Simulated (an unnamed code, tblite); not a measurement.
# RbLuS₂ with GFN2-xTB from a Python script

These are simulated results from tblite 0.8.0, not measurements. The cell began as a measured structure and was relaxed with r2SCAN in plane waves (unnamed code). All runs are without spin polarisation.

The symmetry is R-3m (No. 166, trigonal); a = 3.977 Å, c = 22.907 Å in the conventional setting, 26.15 Å³ an atom. Rb is surrounded by 6 S at 3.30 Å; Lu is surrounded by 6 S at 2.71 Å; S is surrounded by 3 Lu at 2.71 Å and 3 Rb at 3.30 Å.

tblite solves periodic systems at the zone centre alone, so the script builds a cluster of 3×3×1 conventional cells (108 atoms), which folds in a coarse mesh of k points.

run.py reads:

```python
import json
from ase import Atoms
from ase.build import make_supercell
from ase.units import Bohr, GPa, Hartree
from tblite.interface import Calculator

atoms = Atoms(['Rb', 'Lu', 'S', 'S'],
              cell=[[1.98842725, 1.14801901, 7.63582856], [-1.98842725, 1.14801901, 7.63582856], [0.0, -2.29603801, 7.63582856]],
              scaled_positions=[[0.0, 0.0, 0.0], [0.5, 0.5, 0.5], [0.229728199, 0.229728199, 0.229728199], [0.770271801, 0.770271801, 0.770271801]],
              pbc=True)
cluster = make_supercell(atoms, [[3, -3, 0], [0, 3, -3], [1, 1, 1]])
calc = Calculator('GFN2-xTB', cluster.numbers, cluster.positions / Bohr, lattice=cluster.cell[:] / Bohr, periodic=cluster.pbc)
calc.set('temperature', 0.02 / Hartree)
calc.set('max-iter', 150)
res = calc.singlepoint()
levels = res.get('orbital-energies') * Hartree
nv = round(res.get('orbital-occupations').sum() / 2)
cells = len(cluster) // len(atoms)
out = {'energy_per_cell': res.get('energy') * Hartree / cells, 'homo': levels[nv - 1], 'lumo': levels[nv],
       'stress': (-res.get('virial') * Hartree / cluster.get_volume() / GPa).tolist(), 'charges': res.get('charges')[:len(atoms)].tolist(), 'electrons': 2 * nv / cells}
json.dump(out, open('results.json', 'w'))
for key, value in out.items():
    print(key, value)
```

Command: `python run.py`.

What it printed:

```
------------------------------------------------------------
  cycle        total energy    energy error   density error
------------------------------------------------------------
      1     -205.2427240273  -2.0574617E+02   1.9701877E+00
      2     -209.7774181965  -4.5346942E+00   1.2841854E+00
      3     -148.2743314598   6.1503087E+01   5.4303134E+00
      4     -213.8616328977  -6.5587301E+01   4.8950757E-01
      5     -213.8550502621   6.5826356E-03   4.9221065E-01
      6     -214.4566638953  -6.0161363E-01   4.3921753E-01
      7     -214.8239313147  -3.6726742E-01   3.1046681E-01
      8     -214.8093892845   1.4542030E-02   3.0736551E-01
      9     -214.9134600710  -1.0407079E-01   2.2890018E-01
     10     -214.9699156929  -5.6455622E-02   1.7256797E-02
     11     -214.9716119507  -1.6962578E-03   3.1273677E-03
     12     -214.9718457486  -2.3379789E-04   3.2791055E-03
     13     -214.9718806947  -3.4946145E-05   1.9394764E-03
     14     -214.9718831379  -2.4432240E-06   7.9229577E-04
     15     -214.9718848224  -1.6844716E-06   5.4634116E-04
     16     -214.9718857107  -8.8829859E-07   4.6647719E-04
     17     -214.9718852804   4.3025796E-07   5.2665940E-04
     18     -214.9718843458   9.3465576E-07   6.9983306E-04
     19     -214.9718855518  -1.2060200E-06   5.5207271E-04
     20     -214.9718869472  -1.3953683E-06   2.9144174E-05
     21     -214.9718869516  -4.3847592E-09   2.9750086E-06
------------------------------------------------------------

energy_per_cell -216.65492593428402
homo -10.311333554144495
lumo -8.909693091467952
stress [[5.8600142154623756, -0.00014928075647176924, 5.060572937955244e-06], [-0.00014928075647188983, 5.859841682994874, 7.2295865388126064e-06], [5.060572938072815e-06, 7.229586538818508e-06, -0.05100407474774413]]
charges [0.8180051532006091, 0.7320784663788795, -0.7750567201793042, -0.77504265069393]
electrons 16.0
```

The cycle table is in hartree for the whole cluster, and the lines after it are in eV (the energy for one cell). The printed stress is in GPa and positive in compression, and the pressure is its mean diagonal.

GFN2-xTB gives a gap of 1.40 eV. On the same cell, plane-wave PBE (unnamed code, 8×8×8 k points and the special points) gives a gap of 2.29 eV and r2SCAN a gap of 2.67 eV; on shared hosts these took about 17 and 32 core-seconds on the 4-atom cell. Spin-orbit coupling, left out in all these runs, can cut or reorder the gap by tenths of an eV, up to about 1 eV with Pb or Bi. xTB was fitted to molecules, so gaps, charges and pressures of solids can be far off, and the gap also depends on the size of the cluster.

The same script was run on cells scaled at fixed shape and fractional coordinates:

```
volume (Å³/atom)  energy (meV/atom)  pressure (GPa, positive in compression)  gap (eV)
           23.01              125.8                                     9.65      1.16
           24.58               49.4                                     6.26      1.29
           26.15                0.0                                     3.89      1.40
           27.71              -29.0                                     2.06      1.45
           29.28              -42.1                                     0.66      1.44
```

The minimum lies beyond the largest of these volumes.

xTB was fitted mostly to molecules, and a small cluster samples few k points, so gaps, pressures and kinks along a curve can be far from a solid's.

The runs are scalar-relativistic, without spin-orbit coupling.
